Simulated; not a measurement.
**K2S: the effect of functional**

Crystal: K2S.

```
CELL_PARAMETERS angstrom
0.00000 3.77964 3.77964
3.77964 0.00000 3.77964
3.77964 3.77964 0.00000
ATOMIC_POSITIONS crystal
K 0.25000 0.25000 0.25000
K 0.75000 0.75000 0.75000
S 0.00000 0.00000 0.00000
```

The cell is a database's computed one.

The cell isn't the ideal one: volume scaled by 1.06.

Alike in all runs:

* Program: an electronic-structure code
* Task: single point
* Potentials or basis: all-electron LAPW, scalar-relativistic
* Basis error allowed: 0.002 eV/atom
* k mesh: 6 × 6 × 6
* Occupations: fermi-dirac, width 0.05 eV
* Spin: no spin polarisation

**Question.** One run gave: gap on the mesh 2.14 eV; pressure -1.5 GPa. Which functional did it use?
A. r2SCAN
B. LDA
C. PBEsol

**Answer.** C.

| functional | cutoff | gap on the mesh (eV) | pressure (GPa) |
| --- | --- | --- | --- |
| LDA | 114 eV (chosen from the basis error) | 1.97 | -2.5 |
| PBEsol | 114 eV (chosen from the basis error) | 2.14 | -1.5 |
| r2SCAN | 115 eV (chosen from the basis error) | 2.60 | -1.1 |

A k mesh can miss the band edges.

Wall time of the runs with 3 atoms in the input: LDA single point, 1.7 s; PBEsol single point, 1.8 s; r2SCAN single point, 2.6 s. They ran on 2 threads of Arm Neoverse V1. Each time covers all that its run computed. The hosts were shared with other jobs. The program was a development build.
